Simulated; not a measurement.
**Sc₂Cu₂Ge₄O₁₃: field gradients at two levels of theory**

Cell: a computed structure from the Materials Project (it need not be an observed phase), its atoms then relaxed with PBE in this cell.

Space group P2_1/m (No. 11); a = 4.9814, b = 8.8722, c = 12.4396 Å, β = 96.06°.

| site | Wyckoff | site symmetry | x | y | z |
| --- | --- | --- | --- | --- | --- |
| Sc | 4f | 1 | 0.9540 | 0.0621 | 0.6269 |
| Cu | 4f | 1 | 0.9529 | 0.9979 | 0.8769 |
| Ge9 | 2e | m | 0.6021 | 0.7500 | 0.5150 |
| Ge11 | 2e | m | 0.3888 | 0.7500 | 0.9930 |
| Ge13 | 2e | m | 0.3229 | 0.7500 | 0.7511 |
| Ge15 | 2e | m | 0.4902 | 0.7500 | 0.2334 |
| O17 | 4f | 1 | 0.8042 | 0.4171 | 0.0043 |
| O21 | 2e | m | 0.2896 | 0.7500 | 0.4329 |
| O23 | 4f | 1 | 0.8772 | 0.4157 | 0.2528 |
| O27 | 4f | 1 | 0.2065 | 0.4172 | 0.4945 |
| O31 | 2e | m | 0.5517 | 0.7500 | 0.8727 |
| O33 | 2e | m | 0.2113 | 0.2500 | 0.6760 |
| O35 | 2e | m | 0.4522 | 0.2500 | 0.3466 |
| O37 | 2e | m | 0.3662 | 0.2500 | 0.8932 |
| O39 | 4f | 1 | 0.7148 | 0.0872 | 0.7581 |

One atom of each set is listed.

First run. All values are calculated (DFT, PBE, plane waves and PAW, scalar-relativistic, collinear spin, 420 eV cutoff, Γ-centred 5×3×2 k-points, Fermi–Dirac smearing 0.02 eV), not measured. Start moments as typed (μB): 1 on each Cu, none on the rest.

```tsv
site	V_zz (10²¹ V/m²)	η	m (μB)
Sc	-2.79	0.96	0.00
Cu	-11.36	0.16	0.63
Ge9	5.44	0.01	0.00
Ge11	2.59	0.65	0.00
Ge13	2.55	0.75	0.00
Ge15	4.45	0.56	0.00
O17	-10.35	0.69	0.15
O21	9.64	0.32	0.01
O23	9.54	0.85	0.06
O27	8.98	0.09	0.00
O31	-10.90	0.76	0.02
O35	13.53	0.30	0.01
O37	-10.60	0.78	0.01
O39	9.29	0.74	0.07
```

Second run. The same atoms and settings, except that the functional is r2SCAN and the cutoff is 500 eV.

Q: Given the first result, estimate the second.

A: 

```tsv
site	V_zz	η	change of V_zz	m (μB)
Sc	-2.77	0.96	+0.02	0.00
Cu	-12.47	0.21	-1.11	0.70
Ge9	5.69	0.00	+0.25	0.00
Ge11	2.68	0.77	+0.09	0.00
Ge13	2.77	0.66	+0.22	0.00
Ge15	4.71	0.53	+0.26	0.00
O17	-9.96	0.73	+0.39	0.13
O21	9.69	0.33	+0.05	0.00
O23	9.45	0.83	-0.09	0.06
O27	8.91	0.06	-0.07	0.00
O31	-10.84	0.74	+0.06	0.01
O35	13.40	0.31	-0.13	0.01
O37	-10.55	0.76	+0.05	0.01
O39	9.22	0.70	-0.07	0.06
```

The largest change of V_zz is on Cu, from -11.36 to -12.47. In per cent, |V_zz| changes by -1 on Sc, +10 on Cu, +3 to +9 on Ge, -4 to +1 on O (all sites that start above 0.5). The table leaves out 1 of the 15 sites, with |V_zz| up to 9.56; their tensors move by 0.11 at most along any direction. The statements above cover all sites. The absolute magnetisation of the cell goes from 4.3 to 4.4 μB.

All moments are parallel here, as the start or the cell imposes; many such compounds order antiparallel, where fields and spin densities carried over to other atoms largely cancel. The magnetic order is the one that the run reached from its start moments, not necessarily the measured one.
For the first run: With a gap of 0.5 eV on this mesh, the gradients can still move by some per cent as the k-mesh gets denser.
For the second run: At this cell the r2SCAN pressure is -5 GPa, so with r2SCAN the cell would shrink if it were relaxed. The entry's cell may itself be off. The largest force is 0.5 eV/Å, so the atoms aren't at the calculated equilibrium and relaxing them would move these values. The program didn't check the stability of this electronic state in full, so a lower one may lie near.

Timing: of two timed runs behind this (inputs of 42 atoms), the shorter needed 3.2 min of wall time and the longer 3.3 min, on 4 threads of Intel Xeon Platinum 8488C (Sapphire Rapids). Launch command: `dft run input.yaml --threads 4 --pin off --max-ram 10240MiB --backend cpu --events-out ev --progress --plain --runs-dir out`. The hosts were shared, and the program was a development build.
